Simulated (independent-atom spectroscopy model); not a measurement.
# Data sheet for Sr₂MgB₂O₆ from an independent-atom model

Density 4.217 g/cm³ (from a cell in the Crystallography Open Database); formula mass 317 g/mol; mass fractions Sr 55.2 %, Mg 7.7 %, B 6.8 %, O 30.3 %.

**X-ray fluorescence.** Simulated primary fluorescence of a thick homogeneous sample (Sherman equation, xraylib cascade cross sections); no secondary enhancement or detector response. Only a fixed set of main lines is modelled (Kα, Kβ; from Sc Lℓ, Lη, Lα, Lβ1-4,6,15, Lγ1-3; from Gd Mα and Mβ, which are rough), and Siegbahn partners within 80 eV are merged at their weighted mean. Lines under 1 keV or 0.3 % are left out.

Conditions: 22.163 keV photons, incidence 45°, take-off 45° from the surface.

```
energy (keV)  assignment  relative intensity  depth (μm)
      14.142    Sr Kα1,2               100.0          40
      15.832    Sr Kβ1,3                17.4          44
      16.085      Sr Kβ2                 2.3          44
```

The depth is the 1/e sampling depth of each line in this geometry.

**Photoelectron survey.** Simulated survey. Each area is atoms × Dirac-Hartree-Slater cross section × dipole angular factor (unpolarised light) × TPP-2M mean free path, with flat transmission and tabulated elemental binding energies, so there are no chemical shifts. The TPP-2M gap parameter is set to 0, which shortens the paths if the solid is an insulator. Listed are full shells bound by more than 14 eV, with kinetic energy above 150 eV and area above 1 % of the strongest (a doublet is listed only if both partners pass the cuts on binding and kinetic energy, and then whole if its stronger partner passes 1 %); Auger lines and the 2s levels of N, O and F are left out, and shallow levels are bands in real solids.

Conditions: photon energy 1486.7 eV, 90° between source and analyser.

| binding energy (eV) | assignment | relative intensity |
| --- | --- | --- |
| 20.1 | Sr 4p3/2 | 7.6 |
| 21.6 | Sr 4p1/2 | 3.9 |
| 38.9 | Sr 4s | 4.6 |
| 49.3 | Mg 2p | 2.1 |
| 88.6 | Mg 2s | 4.4 |
| 134.2 | Sr 3d5/2 | 38.0 |
| 136.0 | Sr 3d3/2 | 26.3 |
| 188.0 | B 1s | 7.0 |
| 270.0 | Sr 3p3/2 | 56.7 |
| 280.3 | Sr 3p1/2 | 28.9 |
| 358.7 | Sr 3s | 24.6 |
| 532.0 | O 1s | 100.0 |
| 1303.0 | Mg 1s | 22.0 |

**Photon attenuation.** Calculated by the mixture rule from the Elam, Ravel and Sieber tables (narrow beam).

| hν (keV) | μ/ρ (cm²/g) | half-value layer (mm) | photo (%) | coherent (%) | incoherent (%) |
| --- | --- | --- | --- | --- | --- |
| 5 | 251.5 | 0.00654 | 99.1 | 0.9 | 0.0 |
| 8.048 | 69.18 | 0.0238 | 97.7 | 2.2 | 0.1 |
| 13.9 | 15.45 | 0.106 | 93.9 | 5.4 | 0.7 |
| 20 | 35.78 | 0.0459 | 98.2 | 1.4 | 0.3 |
| 21.8 | 28.56 | 0.0576 | 98.0 | 1.6 | 0.4 |
| 50 | 3.032 | 0.542 | 91.2 | 4.3 | 4.5 |
| 59.54 | 1.902 | 0.864 | 87.8 | 5.1 | 7.2 |
| 80 | 0.8942 | 1.84 | 78.6 | 6.5 | 14.9 |
| 150 | 0.2465 | 6.67 | 44.1 | 7.6 | 48.3 |
| 469 | 0.08819 | 18.6 | 4.8 | 2.4 | 92.8 |

**Core-loss edges.** Simulated for a thin specimen: atoms × partial cross section (first Born approximation, Dirac-Hartree-Slater continuum), single scattering, no white lines or giant resonances. Listed are K, p, d and f edges from 35 to 3200 eV; where a pair is split by more than 0.35 of the window only the lower edge is given, and overlap of windows is ignored.

Conditions: 100 keV beam, collection semi-angle 50 mrad, window 100 eV.

```csv
edge (eV),assignment,relative intensity,cross section (b)
49,"Mg L2,3",100.0,305000
134,"Sr M4,5",61.3,93500
188,B K,12.9,19700
270,"Sr M2,3",7.0,10700
532,O K,5.7,2880
1303,Mg K,0.13,405
1940,Sr L3,0.21,327
```
